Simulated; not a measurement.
Input and output for ScAg: DFT, PBE, all-electron PAW with datasets made for the crystal, scalar-relativistic. This run: volume at 0.4 of the series' base cell.

The base volume is that of a database entry, so it needn't be at zero pressure; the structure needn't be the stable phase, at rest or compressed.

Command: `dft run input.yaml --threads 1 --pin off --max-ram 2048MiB --backend cpu --events-out ev --progress --plain --runs-dir out` It took 8.6 s on 1 thread of Arm Neoverse V2 (shared host), peak memory 0.52 GiB.

```yaml
crystal:
  lattice:
    - [2.5206898961, 0.0, 0.0]
    - [0.0, 2.5206898961, 0.0]
    - [0.0, 0.0, 2.5206898961]
  atoms:
    - { symbol: Sc, position: [0.5, 0.5, 0.5] }
    - { symbol: Ag, position: [0.0, 0.0, 0.0] }
kpoints:
  mp_grid: { grid: [11, 11, 11] }
scf:
  occupations: { method: fermi_dirac, width: 0.05 }
hamiltonian:
  xc: pbe
  pseudopotentials: { kind: all_electron, datasets: crystal }
output:
  forces: true
  stress: true
  eigenvalues: true
  efg: { contact_densities: true }
```

Output:

```
hamiltonian.pseudopotentials.datasets: crystal makes datasets for this crystal and solves the spheres of its atoms anew in each pass: cutoff 440.0 eV, the density's 1760.0 eV; for an error of 0.50 meV an atom under PBE, 1.0 meV for the cell; an energy difference from a run of another recipe may be off by several times the error for the cell, under r2SCAN by more, where some 0.1 meV an atom stays at smaller errors; Sc in spheres of 1.037 Å, 11 of its electrons in bands; Ag in spheres of 1.138 Å, 19 of its electrons in bands
band count auto-derived: 21 (N_el = 30.0; filled up to band 15; 19 by the electrons, moments and atoms)
Ag: output.efg is read without spin–orbit coupling, which moves field gradients at and beside such atoms by some per cent and up to a factor of two; PAW files take it under magnetization.noncollinear and magnetization.spin_orbit
Engine: dft
Pseudopotentials: kind: all_electron
Pseudopotential: Sc, paw, valence charge 11, recommended cutoff 440 eV (normal), crystal/all_electron/pbe/scalar/gaussian/Sc, Koelling and Harmon's equation, gaussian nucleus
Pseudopotential: Ag, paw, valence charge 19, recommended cutoff 440 eV (normal), crystal/all_electron/pbe/scalar/gaussian/Ag, Koelling and Harmon's equation, gaussian nucleus
Functional definition: PBE
  parameter kappa = 0.804
  parameter beta = 0.06672455060314922
  exchange = pbe_x(kappa = kappa, mu = beta*pi^2/3)
  correlation = pbe_c(beta = beta)
Crystal: 2 atoms, lattice volume = 16.016 Å³
Basis set: ecut = 440 eV, 341 PW (Γ), exchange–correlation on 36×36×36 points (8 copies of the dense FFT grid, shifted against one another)
Bands: 21, of which v1, the nominal top of the filled ones, is band 15 counted from 1 (14 counted from 0)
Symmetry: 48 space group operations
Space group: Pm-3m (ITA 221), of the structure as read, at distance tolerance 2.5e-5 Å
k-points: 56 of 1331
Non-local potential: Sc, projectors of the file, l = 0: 2, l = 1: 2, l = 2: 2
Non-local potential: Ag, projectors of the file, l = 0: 2, l = 1: 2, l = 2: 2
PAW form: soft (Blöchl's): semilocal exchange-correlation on the pseudo side does not see the compensation charge
PAW one-centre angular grid: Sc, 590 points (default); XC on its mesh's 1863 points in the sphere
PAW one-centre angular grid: Ag, 590 points (default); XC on its mesh's 1811 points in the sphere
Initial density: superposition of atomic densities (neutral atoms: chi_scale 0, normalization atom)
Initial wavefunctions: pseudopotential atomic-orbital guess
Functional: x = pbe(κ = 0.804, μ = 0.2195149727645171), c = pbe(β = 0.06672455060314922)
iter 1 solved again at ethr=4.47e-2 eV; its pass at ethr=1.00e-1 eV (dr2=1.34e1 eV) is discarded
SCF iter   1: F=—  HF=-165437.263023 eV  |F-HF|=—  |Δ(HF+E_count)|=         —  Δρ=2.75e-1  dr2=1.37e1  ethr=4.47e-2  ⟨swp⟩=2.2  Hψ=5982  notcnv=0
preconditioner: auto → none  [metal: Δε(μ)=0.010 eV  Ē_g=20.355 eV  σ=0.050 eV  W_gap=0.05  n_scr=6 (ndim 8)  ℏωp=41.5 eV  f_vac=0.000  D(μ)=1.53/eV (n_scr^D=18)  sad-step TF]
iter 2 solved again at ethr=3.74e-3 eV; its pass at ethr=4.47e-2 eV (dr2=1.12e0 eV) is discarded
SCF iter   2: F=—  HF=-165434.535619 eV  |F-HF|=—  |Δ(HF+E_count)|=    2.73e0  Δρ=7.46e-2  dr2=1.11e0  ethr=3.74e-3  ⟨swp⟩=2.3  Hψ=4744  notcnv=0  defer=12
SCF iter   3: F=—  HF=-165434.155038 eV  |F-HF|=—  |Δ(HF+E_count)|=   3.81e-1  Δρ=3.36e-2  dr2=7.59e-2  ethr=3.71e-3  ⟨swp⟩=3.4  Hψ=2894  notcnv=0
SCF iter   4: F=—  HF=-165434.267288 eV  |F-HF|=—  |Δ(HF+E_count)|=   1.12e-1  Δρ=1.99e-2  dr2=4.49e-2  ethr=2.53e-4  ⟨swp⟩=2.8  Hψ=2406  notcnv=0  defer=16
SCF iter   5: F=—  HF=-165434.272035 eV  |F-HF|=—  |Δ(HF+E_count)|=   4.75e-3  Δρ=4.61e-3  dr2=2.11e-3  ethr=1.50e-4  ⟨swp⟩=3.2  Hψ=3068  notcnv=0  defer=3
SCF iter   6: F=—  HF=-165434.283732 eV  |F-HF|=—  |Δ(HF+E_count)|=   1.17e-2  Δρ=1.46e-3  dr2=2.81e-4  ethr=7.04e-6  ⟨swp⟩=2.1  Hψ=7092  notcnv=0  defer=2
SCF iter   7: F=—  HF=-165434.283689 eV  |F-HF|=—  |Δ(HF+E_count)|=   4.34e-5  Δρ=4.54e-4  dr2=2.93e-5  ethr=9.38e-7  ⟨swp⟩=3.0  Hψ=2837  notcnv=0  defer=1
SCF iter   8: F=—  HF=-165434.283677 eV  |F-HF|=—  |Δ(HF+E_count)|=   1.19e-5  Δρ=6.70e-5  dr2=3.76e-7  ethr=9.76e-8  ⟨swp⟩=3.0  Hψ=2206  notcnv=0
SCF iter   9: F=-165434.283677 eV  HF=-165434.283677 eV  |F-HF|=6.69e-10  |Δ(HF+E_count)|=   1.24e-7  Δρ=1.84e-5  dr2=3.10e-8  ethr=1.25e-9  ⟨swp⟩=2.3  Hψ=2053  notcnv=0  defer=1
SCF 1 converged in 9 iterations: F = -165434.283651 eV  dr2 = 3.10e-8
  Residual-converged pass: ⟨swp⟩=3.0  Hψ=2805  notcnv=0  max |occ|·‖R‖ = 4.9e-6 eV (tolerance 5.3e-6 eV)  dr2=3.14e-8  dr2_onsite=5.23e-8  max |Δocc| = 4.4e-10
  greatest PAW one-centre occupation: 0.998 electrons in one spin orbital (limit 2), on the Ag atom at site 1 (counted from 0), in its partial waves of l = 0
SCF converged after 9 iterations
Free energy (F): -165434.283651 eV
Harris-Foulkes:  -165434.283651 eV  (|F-HF|=6.69e-10)
Internal energy: -165434.273816 eV  (E = F + TS)
E sigma→0 (E₀):  -165434.278733 eV
Entropy (-TS):   -0.009835 eV (-4.918 meV/atom)
Past the cutoff: the bands carry plane waves up to 1.75 times it, of which those up to 1.5 times it add -0.002129 eV an atom, each by itself; the spheres take 0.002109 eV an atom off the energy for waves past 1.75 times it
By the cutoff:   a pressure is off by up to 0.055 GPa (1.2 times the spheres' own share and the shells' term, over an atom's volume, and 0.004 GPa: a bound that held against runs at twice the plane waves)
Past the cutoffs: a stress includes 0.0799 GPa for waves and charges beyond them, in addition to the slope of what the spheres take
In the spheres:  the bands' charges fall short by 6.0e-7 e at most (sound up to 1e-3)
Fermi energy:    40.226306 eV
--- Per-component energies (eV) ---
  E_band       = 265.687890
  E_kinetic    = 804.990443
  E_local      = -1495.455305  (includes V_loc(G=0)·N_el)
  E_nonlocal   = 242.344541
  E_hartree    = 904.251003
  E_xc         = -262.629796
  E_vxc        = -343.135383  (∫ρ·V_xc dr)
  E_paw        = -166781.162798  (= ΣΔE_a)
  E_vpaw       = -6768.589403  (= ΣTr[D̂ρ^β])
  E_ewald      = -4863.653339
  E_smearing   = -0.009835  (= −TS)
  E_closure    = 6017.041436  (closes the sum)
  Σ components = -165434.283651   (vs F -165434.283651, Δ=0.00e0)
  The terms above E_closure are by the made datasets' own strengths, without shells solved beside the bands.
--- Forces (eV/Å), atoms counted from 1 ---
  atom   1  Sc     0.00000000    -0.00000000     0.00000000
  atom   2  Ag    -0.00000000     0.00000000     0.00000000
  max |Σ_I F_I| component: 3.62e-29 eV/Å
--- Stress (GPa, compression-positive) ---
      516.419534       0.000000       0.000000
       -0.000000     516.419534       0.000000
        0.000000       0.000000     516.419534
  P = ⅓ Tr σ = 516.4195 GPa (5164.195 kbar)
--- PAW observables at the nuclei: V_zz in 10²¹ V/m², potentials from the cell's mean, atoms counted from 1 ---
  atom   1  Sc V_zz =    +0.000000   η = 0.0000   by run symmetry: forbidden
            electrostatic potential = -2401.680088 V   contact ρ = 48612.946761 e/Å³
  atom   2  Ag V_zz =    +0.000000   η = 0.0000   by run symmetry: forbidden
            electrostatic potential = -7500.953193 V   contact ρ = 948592.215593 e/Å³
--- Band table (eV; the first three rows and the last of 56) ---
  k-point 0: bands = ["-56.9598", "-20.3931", "-20.3931", "-20.3931", "-9.1740", "13.1612", "13.1612", "13.1612", "25.8350", "25.8350", "30.5311", "31.0506", "31.0506", "31.0506", "40.7711", "40.7711", "46.7139", "46.7139", "46.7139"]
  k-point 1: bands = ["-56.9561", "-20.4392", "-20.3891", "-20.3891", "-9.1172", "12.8822", "13.1485", "13.1485", "25.9332", "26.1716", "30.8838", "31.0456", "31.0456", "31.0997", "40.4277", "40.9407", "45.9408", "45.9408", "46.5407"]
  k-point 2: bands = ["-56.9464", "-20.5614", "-20.3782", "-20.3782", "-8.9639", "12.1813", "13.1138", "13.1138", "26.2114", "27.0927", "31.0441", "31.0441", "31.2348", "31.8240", "39.5352", "41.3879", "44.3696", "44.3696", "46.0838"]
  k-point 55: bands = ["-56.8306", "-20.7253", "-20.7231", "-20.7231", "-7.9167", "10.7216", "10.7216", "10.7775", "30.5103", "30.8031", "30.8031", "33.0451", "33.0451", "35.8713", "36.3198", "36.3198", "47.5618", "47.5618", "52.5159"]
```
